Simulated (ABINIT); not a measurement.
Set up this calculation in ABINIT 10.8.3 (patched build), as the native input.

```yaml
Task: equation of state
Functional: PBE
Potentials_or_basis: JTH PAW PBE v2.0
Cutoff: 680 eV
k_mesh: 9 × 9 × 9
Occupations: fermi-dirac, width 0.05 eV
Spin: collinear spin, ferromagnetic start
Starting_moments: "[2.0, 0.0] μB"
Fine-grid_cutoff: 1278.94 eV
Exchange_and_correlation_inside_the_PAW_spheres: full angular mesh (pawxcdev 0, this build's default; the released program takes 1)
```

The system is PrO.

```xyz
2
Lattice="0.0000 2.5394 2.5394 2.5394 0.0000 2.5394 2.5394 2.5394 0.0000" Properties=species:S:1:pos:R:3 pbc="T T T"
Pr    0.0000    0.0000    0.0000
O     2.5394    2.5394    2.5394
```

The cell comes from a database or a generator and needn't be the stable form of this composition.

These files were run (other wordings do the same):

run.abi

```
# Datasets: one volume each
ndtset 7
getwfk -1
scalecart1 3*0.9795861087
scalecart2 3*0.9864848297
scalecart3 3*0.9932883884
scalecart4 3*1.0000000000
scalecart5 3*1.0066227096
scalecart6 3*1.0131594038
scalecart7 3*1.0196128224

# Pseudopotentials
pp_dirpath "./"
pseudos "Pr.GGA_PBE-JTH.xml, O.GGA_PBE-JTH.xml"

# Structure
acell 3*1.0
rprim
     0.0000000000     4.7987073116     4.7987073116
     4.7987073116     0.0000000000     4.7987073116
     4.7987073116     4.7987073116     0.0000000000
ntypat 2
znucl 59 8
natom 2
typat 1 2
xred
     0.0000000000     0.0000000000     0.0000000000
     0.5000000000     0.5000000000     0.5000000000

# Plane-wave basis
ecut 25.0
pawecutdg 47.0

# k points
kptopt 1
ngkpt 9 9 9
nshiftk 1
shiftk 0.0 0.0 0.0

# Exchange and correlation
ixc 11

# Bands and occupations
nband 17
occopt 3
tsmear 0.05 eV

# Spin
nsppol 2
spinat
     0.0000000000     0.0000000000     2.0000000000
     0.0000000000     0.0000000000     0.0000000000

# SCF cycle
nstep 100
tolvrs 1.0e-9

# Output
iomode 3
prtwf 1
prtden 0
prteig 0
prtebands 0
```

Potentials or basis: JTH PAW PBE v2.0.

Run with:

```sh
$ abinit run.abi > log 2>&1
```

Results of the run:

The equilibrium volume is 15.74 Å³/atom. The bulk modulus is 120 GPa. The pressure derivative of the bulk modulus is 5.5.

Caveat: pressures at fixed basis lie under the slope of the energies; the magnetic or orbital state may not be the lowest; without U or exact exchange the f levels are misplaced, which can close gaps and shift moments and volumes.

Run time: 9 min on 1 thread of Arm Neoverse V1, with other jobs on the host, peak memory 0.23 GiB.
